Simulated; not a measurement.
BeCl₂

The computed numbers are results of PBEsol, scalar-relativistic (no spin polarisation) in a plane-wave PAW code at 420 eV, 8×8×8 k-mesh; PAW files: the program's generated set soft_2.

```
Be Cl
1.0
    -2.82041    5.22697    2.59886
     2.82041   -5.22697    2.59886
     2.82041    5.22697   -2.59886
Be Cl
2 4
Direct
  0.25000 0.25000 0.00000
  0.75000 0.75000 0.00000
  0.10489 0.19411 0.29900
  0.89511 0.80589 0.70100
  0.39511 0.69411 0.08921
  0.60489 0.30589 0.91079
```

The chain of runs began from a cell as deposited in COD, expanded in volume. The relaxation kept the space group but changed the cell's proportions, one axis by 5 % at equal volume, so the results may not describe the measured structure.

Task: What is the high-frequency dielectric tensor ε∞ (density-functional perturbation theory, local fields included)?

Result: 
```
2.26 0.00 0.00
0.00 2.27 0.00
0.00 0.00 2.62
```

Task: What is the static dielectric tensor, the lattice's part included?

Result: 
```
2.59 0.00 0.00
0.00 2.58 0.00
0.00 0.00 4.23
```

Task: Give the Born effective charges (a third of the trace, site by site).

Result: Be 1.53; Cl -0.76 e.

Task: List the optical modes at the zone centre without the LO–TO term, with degeneracy and infrared intensity.

Result: 
```tsv
ω (cm⁻¹)	degeneracy	IR intensity ((D/Å)²/u)
30	1	0.00
127	1	0.00
156	1	0.01
157	1	0.01
166	1	0.00
168	1	0.00
275	1	0.00
276	1	0.00
329	1	0.00
436	1	0.00
436	1	0.00
499	1	28.83
599	1	8.24
605	1	8.15
695	1	0.00
```

Task: Where do the optical modes lie for q → 0 along (0.00, 0.00, 1.00), with the long-range field?

Result: 30, 127, 156, 157, 166, 168, 275, 276, 329, 436, 436, 599, 605, 634, 695 cm⁻¹.

Task: Where do the optical modes lie for q → 0 along (0.00, 1.00, 0.00), with the long-range field?

Result: 30, 127, 156, 157, 166, 168, 275, 276, 329, 436, 436, 499, 599, 645, 695 cm⁻¹.

Task: Sketch the imaginary part of the dielectric function for independent particles (no excitons, no local fields), averaged over directions.

Result: On a grid of 0.25 eV up to 12 eV it peaks at 10.50 eV with ε2 = 7.4; the gap on the mesh is 6.31 eV, and the smallest direct one, where absorption can begin, 6.49 eV.
ħω (eV), ε2 and a bar:
```
     0.00       0.00 
     0.50       0.00 
     1.00       0.00 
     1.50       0.00 
     2.00       0.00 
     2.50       0.00 
     3.00       0.00 
     3.50       0.00 
     4.00       0.00 
     4.50       0.00 
     5.00       0.00 
     5.50       0.00 
     6.00       0.00 
     6.50       0.00 
     7.00       0.40 ##
     7.50       1.30 #####
     8.00       2.70 ###########
     8.50       4.65 ###################
     9.00       3.99 ################
     9.50       4.72 ###################
    10.00       6.70 ###########################
    10.50       7.45 ##############################
    11.00       5.29 #####################
    11.50       3.71 ###############
    12.00       2.87 ############
```

The principal values of ε∞, 2.26, 2.27, 2.62, give refractive indices of 1.50, 1.51, 1.62 below the gap, so the crystal is birefringent.

The lattice adds 0.75 to the mean dielectric constant. Each mode adds in proportion to its infrared intensity over ω², so the one at 499 cm⁻¹ gives the most, 72 % of it.

The mean Born charge of Be is 1.53 against a formal +2. It lies under the formal charge, so the ion carries less than its nominal charge along; the mean hides how much this differs by direction.

Semilocal functionals make the gap too small and so ε∞ somewhat too large. The structure is built of weakly bound chains, and this functional has no dispersion term, so their spacing and all that hangs on it (volume, the soft elastic constants, low modes, dielectric constants) are poorly given.

Wall time of the runs: PBEsol single point (6 atoms), 1.9 min; PBEsol phonon run, 10 min. They ran on 4 threads of Arm Neoverse N1. Launch command: `dft run input.yaml --threads 4 --pin off --max-ram 7168MiB --backend cpu --events-out ev --progress --plain --runs-dir out`. Each time covers all that its run computed. The hosts were shared, so the times are rough. The program was a development build.
